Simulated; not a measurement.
NbRh3, DFT, LDA, all-electron PAW with datasets made for the crystal, scalar-relativistic, run on 1 thread of Arm Neoverse V1 on a shared host.

The geometry is COD entry 1539040, unchecked; take it as a test cell. The listed cell was then made from it by scaling, straining or moving an atom.

Command: `dft run input.yaml --threads 1 --pin off --max-ram 4096MiB --backend cpu --events-out ev --progress --plain --runs-dir out`

```yaml
crystal:
  lattice:
    - [3.77986, 0.0, 0.0]
    - [0.0, 3.77986, 0.0]
    - [0.0, 0.0, 3.857]
  atoms:
    - { symbol: Nb, position: [0.0, 0.0, 0.0] }
    - { symbol: Rh, position: [0.0, 0.5, 0.5] }
    - { symbol: Rh, position: [0.5, 0.0, 0.5] }
    - { symbol: Rh, position: [0.5, 0.5, 0.0] }
kpoints:
  mp_grid: { grid: [9, 9, 9] }
scf:
  occupations: { method: fermi_dirac, width: 0.05 }
hamiltonian:
  xc: lda
  pseudopotentials: { kind: all_electron, datasets: crystal }
output:
  forces: true
  stress: true
  eigenvalues: true
  efg: { contact_densities: true }
```

(1) How large is the problem that the program sets up?

(2) About how long does it take, and how much memory does it use?

(3) And the same cell and mesh by frozen-core PAW, asked for forces, stress, eigenvalues, efg, write_density, write_potential, elf, on the same hardware?

## Answers

(1) 75 irreducible k-points, 595 plane waves at Γ, 41 bands.

(2) 55 s of wall time for 12 SCF iterations, with a peak of 1 GiB. Times on shared machines scatter by tens of per cent.

(3) 14 s, peak memory 0.45 GiB.
